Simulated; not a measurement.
**Ta₂O₅: field gradients at two levels of theory**

Cell: a Materials Project structure (computed, not necessarily an observed phase), taken as it stands.

```cif
data_Ta2O5
_symmetry_space_group_name_H-M 'Pmmn:1'
_symmetry_Int_Tables_number 59
_cell_length_a 3.8409
_cell_length_b 13.0373
_cell_length_c 3.8742
_cell_angle_alpha 90.000
_cell_angle_beta 90.000
_cell_angle_gamma 90.000
loop_
_atom_site_label
_atom_site_type_symbol
_atom_site_symmetry_multiplicity
_atom_site_Wyckoff_symbol
_atom_site_fract_x
_atom_site_fract_y
_atom_site_fract_z
Ta Ta 4 e 0.0000 0.1458 0.0227
O5 O 4 e 0.5000 0.1852 0.0021
O9 O 4 e 0.0000 0.8511 0.5076
O12 O 2 a 0.5000 0.5000 0.9950
```

One atom of each set is listed.

First run. Computed with an electronic-structure code: DFT, PBE, plane waves and PAW, scalar-relativistic, 420 eV cutoff, Γ-centred 5×2×5 k-points, Fermi–Dirac smearing 0.02 eV.

```
site  V_zz (10²¹ V/m²)     η
  Ta             -40.7  0.10
  O5             -5.44  0.49
  O9              0.25  0.65
 O12             -4.69  0.03
```

Second run. The same atoms and settings, except that spin–orbit coupling is included (fully relativistic PAW files).

(1) Given the first result, estimate the second.

Results:

(1) 

```tsv
site	V_zz	η	change of V_zz
Ta	-40.9	0.10	-0.22
O5	-5.47	0.49	-0.03
O9	0.35	0.46	+0.10
O12	-4.70	0.05	-0.01
```

The largest change of V_zz is on Ta, from -40.7 to -40.9. In per cent, |V_zz| changes by +1 on Ta, 0 to +1 on O (all sites that start above 0.5). Where |V_zz| stays above 0.1, η moves most on O9, from 0.65 to 0.46.

With these PAW files V_zz is typically within 2 to 3 % of all-electron values, but misses above 10 % occur on Ta.
For the first run: At this cell the principal stresses reach 5 GPa in size with PBE, which can matter for small gradients.

Timing: of two timed runs behind this (inputs of 14 atoms), the shorter needed 23 s of wall time and the longer 3 min, on one thread of Arm Neoverse V2. Launch command: `dft run input.yaml --threads 1 --pin off --max-ram 2560MiB --backend cpu --events-out ev --progress --plain --runs-dir out`. The hosts were shared with other jobs. The program was a development build.
